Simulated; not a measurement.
**WP2 (P2W-type): equation of state**

One table from this session's results is given with a row withheld; the runs are named, their logs left out.

Method: DFT PBE, scalar-relativistic, plane waves, PAW.

1 further run of the same task is left out (it didn't finish). Runs told in other sessions of the task aren't counted.

## The structure to begin with

The structure is orthorhombic, space group Cmc2_1 (No. 36). Conventional cell: a = 3.187 Å, b = 11.220 Å, c = 5.001 Å, α = 90.00°, β = 90.00°, γ = 90.00°. P (site symmetry m) is surrounded by 1 P at 2.17 Å and 4 W at 2.50 Å. Around P (site symmetry m) lie 1 P at 2.17 Å and 3 W at 2.50 Å. W (site symmetry m) is surrounded by 7 P at 2.50 Å.

Structure file:

```cif
data_structure
_symmetry_space_group_name_H-M 'P 1'
_symmetry_Int_Tables_number 1
_cell_length_a 5.8317
_cell_length_b 5.8317
_cell_length_c 5.0011
_cell_angle_alpha 90.000
_cell_angle_beta 90.000
_cell_angle_gamma 148.288
_cell_volume 89.41
loop_
_atom_site_label
_atom_site_type_symbol
_atom_site_fract_x
_atom_site_fract_y
_atom_site_fract_z
_atom_site_occupancy
P1 P 0.56964 0.43036 0.38278 1
P2 P 0.43036 0.56964 0.88278 1
P3 P 0.70187 0.29813 0.70011 1
P4 P 0.29813 0.70187 0.20011 1
W1 W 0.90655 0.09345 0.50011 1
W2 W 0.09345 0.90655 0.00011 1
```

This cell comes from an earlier session at PBE: 14.901 Å³/atom at 0.01 GPa, on a 10×10×6 mesh.

Volume factors to run: 0.980, 1.020, 0.960, 1.040, 1.070, 1.100, 0.945.

The first run:

Contents of input.yaml:

```yaml
crystal:
  lattice:
    - [1.5826690661, -5.5721966091, 0.0]
    - [1.5826690661, 5.5721966091, 0.0]
    - [0.0, 0.0, 4.9675401254]
  atoms:
    - { symbol: P, position: [0.5696373792, 0.4303626208, 0.3827753116] }
    - { symbol: P, position: [0.4303626208, 0.5696373792, 0.8827753116] }
    - { symbol: P, position: [0.701866293, 0.298133707, 0.7001108212] }
    - { symbol: P, position: [0.298133707, 0.701866293, 0.2001108212] }
    - { symbol: W, position: [0.9065523738, 0.0934476262, 0.5001138671] }
    - { symbol: W, position: [0.0934476262, 0.9065523738, 0.0001138671] }
basis:
  ecutwfc: 420
  ecutrho_ratio: 4
kpoints:
  mp_grid: { grid: [10, 10, 6] }
hamiltonian:
  xc: pbe
scf:
  occupations: { method: gaussian, width: 0.05 }
output:
  forces: true
  stress: true
  eigenvalues: true
relax:
  f_tol: 0.01
  max_steps: 40
  cell: { stress_tol: 0.1, fix: [volume] }
```

On the command line:

```sh
$ dft run input.yaml --threads 4 --pin off --max-ram 7168MiB --backend cpu --events-out ev --progress --plain --runs-dir out
```

Steps of the session up to this table: Scaling the volume by 0.980; Volume × 1.020; At 0.960 of the relaxed volume; At 1.040 of the relaxed volume; Scaling the volume by 1.070; At 1.100 of the relaxed volume; Volume × 0.945.

One of the session's tables, all rows but one given; the rest of the session is left out.

It belongs to the step «The fit». 

| volume (Å³/atom) | energy (meV/atom) | pressure (GPa) |
| --- | --- | --- |
| 14.081 | 28.82 | 11.89 |
| 14.305 | 14.80 | 8.30 |
| 14.603 | 3.55 | 3.93 |
| 14.901 | 0.00 | 0.01 |
| 15.199 | ? | ? |
| 15.497 | 12.90 | -6.69 |
| 15.944 | 37.53 | -10.87 |
| 16.391 | 72.91 | -14.39 |

Q: Estimate the row for volume (Å³/atom) = 15.199 from the others.

Worked estimate for «energy (meV/atom)». A straight line through the neighbours (14.901, 0.00) and (15.497, 12.90) gives 0.00 + (12.90 − 0.00) × (15.199 − 14.901) / (15.497 − 14.901) = 6.45; a parabola fitted to 4 rows on both sides gives 3.47.

The run gave: energy (meV/atom): 3.35; pressure (GPa): -3.52. In «energy (meV/atom)» the line misses by +3.10 and the parabola by +0.12.

Wall times with 6 atoms in the input, where recorded: PBE fixed-volume relaxation (7 runs), 42 to 68 s each; PBE single point, 72 s. They ran on 4 threads of Arm Neoverse V1. This isn't a like-for-like benchmark. The hosts were shared, and the program was a development build.
